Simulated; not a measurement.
Level of theory: DFT PBE, scalar-relativistic, plane waves, PAW. All cells share a 420 eV cutoff and Γ-centred k meshes spaced at most about 0.3 Å⁻¹ (2π included). No spin polarisation.

Temperature and zero-point effects are left out.

Question: Which of these relaxed structures of CaCd₂P₂ is the lowest in energy?
A.

```cif
data_structure
_symmetry_space_group_name_H-M 'R-3m:H'
_symmetry_Int_Tables_number 166
_cell_length_a 4.2596
_cell_length_b 4.2596
_cell_length_c 23.9425
_cell_angle_alpha 90.000
_cell_angle_beta 90.000
_cell_angle_gamma 120.000
_cell_volume 376.21
loop_
_atom_site_label
_atom_site_type_symbol
_atom_site_symmetry_multiplicity
_atom_site_Wyckoff_symbol
_atom_site_fract_x
_atom_site_fract_y
_atom_site_fract_z
_atom_site_occupancy
Ca1 Ca 3 a 0.00000 0.00000 0.00000 1
Cd1 Cd 6 c 0.33333 0.66667 0.89739 1
P1 P 6 c 0.66667 0.33333 0.92628 1
```

B.

```cif
data_structure
_symmetry_space_group_name_H-M 'P-3m1'
_symmetry_Int_Tables_number 164
_cell_length_a 4.3124
_cell_length_b 4.3124
_cell_length_c 7.0624
_cell_angle_alpha 90.000
_cell_angle_beta 90.000
_cell_angle_gamma 120.000
_cell_volume 113.74
loop_
_atom_site_label
_atom_site_type_symbol
_atom_site_symmetry_multiplicity
_atom_site_Wyckoff_symbol
_atom_site_fract_x
_atom_site_fract_y
_atom_site_fract_z
_atom_site_occupancy
Ca1 Ca 1 a 0.00000 0.00000 0.00000 1
Cd1 Cd 2 d 0.33333 0.66667 0.63896 1
P1 P 2 d 0.33333 0.66667 0.23936 1
```

Answer: B. The other, A, lies 156 meV/atom higher. Forms: B P-3m1; A R-3m. Counting P atoms around Ca and Cd (those within 1.25 times the shortest such distance or 1.15 times the sum of covalent radii, 1.27 where that leaves under three): B has Ca 6, Cd 4; A has Ca 6, Cd 3. Origin: A, invented; B, reached from a cell as deposited in COD, among other starts.

Weakly bound directions are ill-defined at this level, which has no dispersion term (R-3m), and this can change margins and order among such cells. Cells relaxed within their symmetry can be saddle points. Some structure types and database cells were kept out of the candidates from the start, so a known form may be missing.
